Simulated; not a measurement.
# MgAu (Pm-3m) in the unnamed code: convergence with k mesh

Aim: find how far k mesh must go before the results for MgAu settle, at PBEsol. This setting moves, with any that are tied to it; all else stays.

Everything below comes from runs of the unnamed code. Logs are shortened: lines on timing, memory, paths and dates and some standing lists are left out, and cuts for length are marked.

## (1) The structure

The structure is cubic, space group Pm-3m (No. 221). The conventional cell has a = 3.259 Å, b = 3.259 Å, c = 3.259 Å, α = 90.00°, β = 90.00°, γ = 90.00°. Au (site symmetry m-3m) has 8 Mg at 2.82 Å as nearest neighbours. Mg (site symmetry m-3m) is surrounded by 8 Au at 2.82 Å.

## (2) With k mesh 3 × 3 × 3

Contents of input.yaml:

```yaml
crystal:
  lattice:
    - [3.259, 0.0, 0.0]
    - [0.0, 3.259, 0.0]
    - [0.0, 0.0, 3.259]
  atoms:
    - { symbol: Au, position: [0.0, 0.0, 0.0] }
    - { symbol: Mg, position: [0.5, 0.5, 0.5] }
hamiltonian:
  xc: pbesol
  pseudopotentials: { kind: paw, source: jth, xc_functional: pbe }
kpoints:
  mp_grid: { grid: [3, 3, 3] }
scf:
  occupations: { method: methfessel_paxton, width: 0.05 }
output:
  forces: true
  stress: true
  eigenvalues: true
```

Potentials or basis: JTH PAW.

Run with:

```
> dft run input.yaml --threads 2 --pin off --max-ram 5632MiB --backend cpu --events-out ev --progress --plain --runs-dir out
```

The log of the run:

```text
Warning: the checks of this Au dataset prove no rule for summing its radial tables, as where they were carried onto another mesh than they were made on, and Gregory's rule is taken, under which a leading mesh point left out moves its sums only by what lay on the interval it spanned. That does not make them correct, and they differ from Quantum ESPRESSO's on this file; a re-export a fraction of a mesh step off can move them. hamiltonian.pseudopotentials.radial_quadrature: simpson_from_first_knot sums it by `pw.x`'s rule; on a PAW file no value gives `pw.x`'s numbers. What more to know: hamiltonian.pseudopotentials.radial_quadrature, in the input reference
Warning: the checks of this Mg dataset prove no rule for summing its radial tables, as where they were carried onto another mesh than they were made on, and Gregory's rule is taken, under which a leading mesh point left out moves its sums only by what lay on the interval it spanned. That does not make them correct, and they differ from Quantum ESPRESSO's on this file; a re-export a fraction of a mesh step off can move them. hamiltonian.pseudopotentials.radial_quadrature: simpson_from_first_knot sums it by `pw.x`'s rule; on a PAW file no value gives `pw.x`'s numbers. What more to know: hamiltonian.pseudopotentials.radial_quadrature, in the input reference
Warning: RAYON_NUM_THREADS=2 ignored (pool sized by the plan → 2); use --threads N
Engine: dft, aarch64-unknown-linux-gnu
Pseudopotentials: kind: paw
Pseudopotential: Au, paw, valence charge 11, recommended cutoff 750 eV (normal), Au.paw
Pseudopotential: Mg, paw, valence charge 10, recommended cutoff 900 eV (normal), Mg.paw
Functional definition: PBEsol
  exchange = pbesol_x
  correlation = pbesol_c
Crystal: 2 atoms, lattice volume = 34.614 Å³
Basis set: ecut = 900 eV, 2103 PW (Γ), exchange–correlation on 64×64×64 points (8 copies of the dense FFT grid, shifted against one another)
Bands: 15, of which v1, the nominal top of the filled ones, is band 11 counted from 1 (10 counted from 0)
Symmetry: 48 space group operations
Space group: Pm-3m (ITA 221), of the structure as read, at distance tolerance 3.3e-5 Å
k-points: 4 of 27
Non-local potential: Au, projectors of the file, l = 0: 2, l = 1: 2, l = 2: 2
Non-local potential: Mg, projectors of the file, l = 0: 2, l = 1: 2
PAW form: soft (Blöchl's): semilocal exchange-correlation on the pseudo side does not see the compensation charge
PAW frozen core: Mg, regenerated for the run's functional, and the local potential with it (the file was generated under x = pbe(κ = 0.804, μ = 0.2195149727645171), c = pbe(β = 0.06672455060314922))
PAW one-centre angular grid: Au, 590 points (default); XC on 64 Gauss nodes
PAW one-centre angular grid: Mg, 110 points (default); XC on 64 Gauss nodes
Initial density: superposition of atomic densities (chi_scale 0.1, normalization cell, long waves kept (reshape's long-wave potential 0.00 eV rms))
Initial wavefunctions: pseudopotential atomic-orbital guess
Functional: x = pbesol(κ = 0.804, μ = 0.12345679012345678), c = pbesol(β = 0.046)
SCF iter   1: F=—  HF=-12320.761764 eV  |F-HF|=—  |Δ(HF+E_count)|=         —  Δρ=1.24e-1  dr2=8.49e0  ethr=3.10e-3  ⟨swp⟩=10.0  Hψ=531  notcnv=0
preconditioner: auto → none  [insulator: Δε(μ)=1.386 eV  Ē_g=9.471 eV  σ=0.050 eV  W_gap=0.62  n_scr=6 (ndim 8)  ℏωp=22.8 eV  f_vac=0.000  D(μ)=14.49/eV (n_scr^D=388)  ε∞_Penn≈6.8]
SCF iter   2: F=—  HF=-12318.657328 eV  |F-HF|=—  |Δ(HF+E_count)|=    2.10e0  S|Δr|=    0.00e0  Δρ=4.57e-2  dr2=1.16e0  ethr=3.10e-3  ⟨swp⟩=3.0  Hψ=141  notcnv=0  defer=2
SCF iter   3: F=—  HF=-12318.296301 eV  |F-HF|=—  |Δ(HF+E_count)|=   3.61e-1  S|Δr|=    0.00e0  Δρ=8.91e-3  dr2=2.80e-2  ethr=3.10e-3  ⟨swp⟩=2.2  Hψ=110  notcnv=0  defer=2
SCF iter   4: F=—  HF=-12318.298737 eV  |F-HF|=—  |Δ(HF+E_count)|=   2.44e-3  S|Δr|=    0.00e0  Δρ=3.39e-3  dr2=4.23e-3  ethr=1.33e-4  ⟨swp⟩=3.0  Hψ=126  notcnv=0  defer=2
SCF iter   5: F=—  HF=-12318.297095 eV  |F-HF|=—  |Δ(HF+E_count)|=   1.64e-3  S|Δr|=    0.00e0  Δρ=5.98e-4  dr2=1.52e-4  ethr=2.01e-5  ⟨swp⟩=2.0  Hψ=82  notcnv=0  defer=2
SCF iter   6: F=—  HF=-12318.297077 eV  |F-HF|=—  |Δ(HF+E_count)|=   1.79e-5  S|Δr|=    0.00e0  Δρ=1.76e-4  dr2=1.88e-5  ethr=7.23e-7  ⟨swp⟩=2.0  Hψ=81  notcnv=0  defer=2
SCF iter   7: F=—  HF=-12318.297067 eV  |F-HF|=—  |Δ(HF+E_count)|=   1.02e-5  S|Δr|=    0.00e0  Δρ=3.47e-5  dr2=1.35e-7  ethr=8.94e-8  ⟨swp⟩=2.0  Hψ=81  notcnv=0  defer=2
SCF iter   8: F=-12318.297067 eV  HF=-12318.297067 eV  |F-HF|=5.37e-9  |Δ(HF+E_count)|=   1.72e-7  S|Δr|=    0.00e0  Δρ=5.69e-6  dr2=2.55e-9  ethr=4.76e-10  ⟨swp⟩=10.2  Hψ=348  notcnv=0
SCF 1 converged in 8 iterations: F = -12318.297067 eV  dr2 = 2.55e-9
SCF converged after 8 iterations
Stability not checked: this state was not tested for a lower state beside it, because cold or Methfessel-Paxton smearing, or corrected tetrahedra, fill the levels in a way that the test cannot read (fill_not_monotonic; see scf.lower_state_search)
Free energy (F): -12318.297067 eV
Harris-Foulkes:  -12318.297067 eV  (|F-HF|=5.37e-9)
Internal energy: -12318.291211 eV  (E = F + TS)
E sigma→0 (E₀):  -12318.295603 eV
Entropy (-TS):   -0.005856 eV (-2.928 meV/atom)
Fermi energy:    12.799206 eV
--- Per-component energies (eV) ---
  E_band       = -202.279877
  E_kinetic    = 332.777730
  E_local      = -1395.880372  (includes V_loc(G=0)·N_el)
  E_nonlocal   = -97.787180
  E_hartree    = 465.340345
  E_xc         = -113.957106
  E_vxc        = -139.425493  (∫ρ·V_xc dr)
  E_paw        = -9733.810372  (= ΣΔE_a)
  E_vpaw       = 167.354640  (= ΣTr[D̂ρ^β])
  E_aug_tail   = -0.000311  (compensation charges beyond the density's cutoff)
  E_ewald      = -1775.032802
  E_core_change = 0.058857  (= ΣΔE_core)
  E_smearing   = -0.005856  (= −TS)
  E_closure    = 0.000000  (closes the sum)
  Σ components = -12318.297067   (vs F -12318.297067, Δ=0.00e0)
--- Forces (eV/Å), atoms counted from 1 ---
  atom   1  Au    -0.00000000     0.00000000     0.00000000
  atom   2  Mg     0.00000000     0.00000000    -0.00000000
  max |Σ_I F_I| component: 2.70e-30 eV/Å
--- Stress (GPa, compression-positive) ---
       -0.654167       0.000000       0.000000
       -0.000000      -0.654167       0.000000
        0.000000       0.000000      -0.654167
  P = ⅓ Tr σ = -0.6542 GPa (-6.542 kbar)
--- Band table (eV) ---
  k-point 0: bands = ["-62.7257", "-29.6613", "-29.6613", "-29.6613", "3.2776", "6.5479", "6.5479", "8.3071", "8.3071", "8.3071", "17.8949", "17.8949", "17.8949", "21.3363", "21.3363"]
  k-point 1: bands = ["-62.7251", "-29.6727", "-29.6606", "-29.6606", "4.8046", "6.7565", "7.3517", "7.7753", "7.7753", "8.3731", "11.8447", "19.8976", "19.8976", "20.3558", "23.0008"]
  k-point 2: bands = ["-62.7246", "-29.6716", "-29.6711", "-29.6597", "5.9746", "6.6337", "7.8394", "7.8651", "7.9537", "8.1360", "12.7917", "14.0885", "18.7711", "22.1755", "23.4596"]
  k-point 3: bands = ["-62.7240", "-29.6705", "-29.6705", "-29.6704", "6.4633", "6.9383", "6.9383", "8.2110", "8.2110", "9.2011", "14.8716", "14.8716", "15.9821", "19.9555", "20.3232"]
```

Wall time 0.37 s (2 threads of Arm Neoverse V2, shared host); peak memory 0.26 GiB.

What came out:

```yaml
Free_energy: -12318.2971 eV
Pressure: -0.7 GPa
Band_gap_on_the_k_mesh: none (metal or under the smearing width)
```

## (3) With k mesh 4 × 4 × 4

Changes to input.yaml since step 2:

```diff
@@ -12,3 +12,3 @@
 kpoints:
-  mp_grid: { grid: [3, 3, 3] }
+  mp_grid: { grid: [4, 4, 4] }
 scf:
```

Potentials or basis: JTH PAW.

Run with:

```
> dft run input.yaml --threads 2 --pin off --max-ram 5632MiB --backend cpu --events-out ev --progress --plain --runs-dir out
```

It took 0.57 s on 2 threads of Arm Neoverse V2, shared host; peak memory 0.26 GiB.

What came out:

| Property | Result |
| --- | --- |
| Free energy | -12318.7202 eV |
| Pressure | 1.4 GPa |
| Band gap on the k mesh | none (metal or under the smearing width) |

## (4) With k mesh 5 × 5 × 5

Changes to input.yaml since step 3:

```diff
@@ -12,3 +12,3 @@
 kpoints:
-  mp_grid: { grid: [4, 4, 4] }
+  mp_grid: { grid: [5, 5, 5] }
 scf:
```

Run with:

```
> dft run input.yaml --threads 2 --pin off --max-ram 5632MiB --backend cpu --events-out ev --progress --plain --runs-dir out
```

Wall time 0.56 s (2 threads of Arm Neoverse V2, shared host); peak memory 0.27 GiB.

Results:

```
Free energy            : -12318.6128 eV
Pressure               : 0.4 GPa
Band gap on the k mesh : none (metal or under the smearing width)
```

## (5) With k mesh 6 × 6 × 6

Changes to input.yaml since step 4:

```diff
@@ -12,3 +12,3 @@
 kpoints:
-  mp_grid: { grid: [5, 5, 5] }
+  mp_grid: { grid: [6, 6, 6] }
 scf:
```

Run with:

```
> dft run input.yaml --threads 2 --pin off --max-ram 5632MiB --backend cpu --events-out ev --progress --plain --runs-dir out
```

It took 0.87 s on 2 threads of Arm Neoverse V2, shared host; peak memory 0.29 GiB.

Results:

```yaml
Free_energy: -12318.5914 eV
Pressure: 0.3 GPa
Band_gap_on_the_k_mesh: none (metal or under the smearing width)
```

## (6) With k mesh 7 × 7 × 7

Changes to input.yaml since step 5:

```diff
@@ -12,3 +12,3 @@
 kpoints:
-  mp_grid: { grid: [6, 6, 6] }
+  mp_grid: { grid: [7, 7, 7] }
 scf:
```

Potentials or basis: JTH PAW.

Run with:

```
> dft run input.yaml --threads 2 --pin off --max-ram 5632MiB --backend cpu --events-out ev --progress --plain --runs-dir out
```

It took 0.87 s on 2 threads of Arm Neoverse V2, shared host; peak memory 0.28 GiB.

Results (log left out):

| Quantity | Value |
| --- | --- |
| Free energy | -12318.6538 eV |
| Pressure | -0.6 GPa |
| Band gap on the k mesh | none (metal or under the smearing width) |

## (7) With k mesh 9 × 9 × 9

Changes to input.yaml since step 6:

```diff
@@ -12,3 +12,3 @@
 kpoints:
-  mp_grid: { grid: [7, 7, 7] }
+  mp_grid: { grid: [9, 9, 9] }
 scf:
```

Run with:

```
> dft run input.yaml --threads 2 --pin off --max-ram 5632MiB --backend cpu --events-out ev --progress --plain --runs-dir out
```

Wall time 1.4 s (2 threads of Arm Neoverse V2, shared host); peak memory 0.31 GiB.

The run converged. Its results:

* Free energy: -12318.6244 eV
* Pressure: -0.2 GPa
* Band gap on the k mesh: none (metal or under the smearing width)

## (8) With k mesh 11 × 11 × 11

Changes to input.yaml since step 7:

```diff
@@ -12,3 +12,3 @@
 kpoints:
-  mp_grid: { grid: [9, 9, 9] }
+  mp_grid: { grid: [11, 11, 11] }
 scf:
```

Run with:

```
> dft run input.yaml --threads 2 --pin off --max-ram 5632MiB --backend cpu --events-out ev --progress --plain --runs-dir out
```

It took 2.2 s on 2 threads of Arm Neoverse V2, shared host; peak memory 0.34 GiB.

It converged, with:

```yaml
Free_energy: -12318.6284 eV
Pressure: -0.1 GPa
Band_gap_on_the_k_mesh: none (metal or under the smearing width)
```

## (9) With k mesh 13 × 13 × 13

Changes to input.yaml since step 8:

```diff
@@ -12,3 +12,3 @@
 kpoints:
-  mp_grid: { grid: [11, 11, 11] }
+  mp_grid: { grid: [13, 13, 13] }
 scf:
```

Potentials or basis: JTH PAW.

Run with:

```
> dft run input.yaml --threads 2 --pin off --max-ram 5632MiB --backend cpu --events-out ev --progress --plain --runs-dir out
```

Wall time 3.1 s (2 threads of Arm Neoverse V2, shared host); peak memory 0.37 GiB.

The run converged. Its results:

```
Free energy            : -12318.6281 eV
Pressure               : -0.2 GPa
Band gap on the k mesh : none (metal or under the smearing width)
```

## (10) The series at a glance

```tsv
k mesh	energy less the tightest run, at zero smearing (meV/atom)	pressure (GPa)	SCF cycles	CPU time (s)	peak memory (GiB)
3 × 3 × 3	166.24	-0.65	8	0.63	0.26
4 × 4 × 4	-46.04	1.44	8	1	0.26
5 × 5 × 5	7.74	0.36	8	1	0.27
6 × 6 × 6	18.41	0.28	8	1.6	0.29
7 × 7 × 7	-12.76	-0.60	8	1.6	0.28
9 × 9 × 9	1.89	-0.17	8	2.6	0.31
11 × 11 × 11	-0.12	-0.06	8	4.2	0.34
13 × 13 × 13	0.00	-0.18	8	6.1	0.37
```

Against the tightest run, the energy stays within 1 meV/atom from 11 × 11 × 11 on. Not settled before the last step: the pressure (to 0.1 GPa). Meshes of other sizes hit other points, so gaps and Fermi surfaces needn't settle smoothly. The tightest run that finished is the yardstick and may itself not be fully converged.
